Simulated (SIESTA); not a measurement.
## LuH2 under changes of volume

One of the cells (10.837 Å³/atom); the others are scaled copies at fixed shape and fractional positions:

```xyz
3
Lattice="0.0000 2.5332 2.5332 2.5332 0.0000 2.5332 2.5332 2.5332 0.0000" Properties=species:S:1:pos:R:3 pbc="T T T"
Lu    0.0000    0.0000    0.0000
H     3.7997    3.7997    3.7997
H     1.2666    1.2666    1.2666
```

| Property | Result |
| --- | --- |
| Program | SIESTA 5.4.2 |
| Functional | PBE |
| Potentials or basis | PseudoDojo 0.4 standard (PBE files) |
| Basis | DZP (energy shift 0.002 Ry; radii capped at 9.5 bohr) |
| Grid cutoff | 500 Ry |
| Energy shift | 0.002 Ry |
| k mesh | 9 × 9 × 9 |
| Occupations | fermi-dirac, width 0.05 eV |
| Spin | no spin polarisation |

```csv
volume (Å³/atom),energy over the lowest point (meV/atom),pressure (GPa)
9.987,6.71,4.8
10.199,1.95,2.5
10.412,0.00,0.4
10.837,?,?
11.049,8.95,-4.7
11.262,16.13,-6.1
```

Q: What does the run at 10.837 Å³/atom give?

A: Energy over the lowest point 3.81 meV/atom; pressure -3.1 GPa.

Worked out: A Birch-Murnaghan fit of order 3 (a polynomial in V^(-2/3)) to the other rows has its minimum at 10.46 Å³/atom with B0 = V·E''(V) = 95 GPa and B' = 3.7. It gives 3.75 meV/atom at 10.837 Å³/atom, against the run's 3.81, and -dE/dV = -3.1 GPa, against -3.1.

Energies are extrapolated to zero smearing.

Caveats: semicore shells carry a single zeta, which can move pressures by several GPa and volumes by a few percent; the basis of atomic orbitals isn't converged, which shifts pressures, moduli and gaps.

Time and hardware: 6 timed runs behind this (PBE single point; inputs of 3 atoms) took 50 to 61 s of wall time each (median 55 s), on one thread of Arm Neoverse V2. Launch command of the longest: `siesta LuH2.fdf > LuH2.out 2>&1`. The hosts were shared with other jobs, which can slow a run.
